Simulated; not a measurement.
**CsAu: the effect of functional**

Crystal: CsAu.

```
CELL_PARAMETERS angstrom
4.34151 0.00000 0.00000
0.00000 4.34151 0.00000
0.00000 0.00000 4.34151
ATOMIC_POSITIONS crystal
Au 0.00000 0.00000 0.00000
Cs 0.50000 0.50000 0.50000
```

The cell isn't the ideal one: volume scaled by 1.06.

Alike in all runs:

| Item | Value |
| --- | --- |
| Program | unnamed code |
| Task | single point |
| Potentials or basis | built-in PAW |
| k mesh | 6 × 6 × 6 |
| Occupations | fermi-dirac, width 0.05 eV |
| Spin | no spin polarisation |

```csv
functional,cutoff,gap on the mesh (eV),pressure (GPa)
LDA,420 eV (not typed: the program's choice for these potentials),0.97,-2.6
PBE,420 eV (not typed: the program's choice for these potentials),1.05,0.2
PBEsol,420 eV (not typed: the program's choice for these potentials),0.97,-1.4
r2SCAN,500 eV (not typed: the program's choice for these potentials),?,?
```

What does the run with functional r2SCAN give?

gap on the mesh 1.38 eV; pressure -0.6 GPa.

Caveats: spin-orbit coupling is left out, which moves the levels of the heavy elements; the PAW data sets come from PBE, with cores solved anew for the run's functional, which leaves a small shift of forces and pressure (some runs).

A k mesh can miss the band edges.

Wall times with 2 atoms in the input: PBE single point, 1 s; PBEsol single point, 1.1 s; LDA single point, 1.3 s; r2SCAN single point, 3.3 s. They ran on 2 threads of Arm Neoverse V1. The times give a sense of scale, and aren't a controlled comparison. The hosts were shared, and the program was a development build.
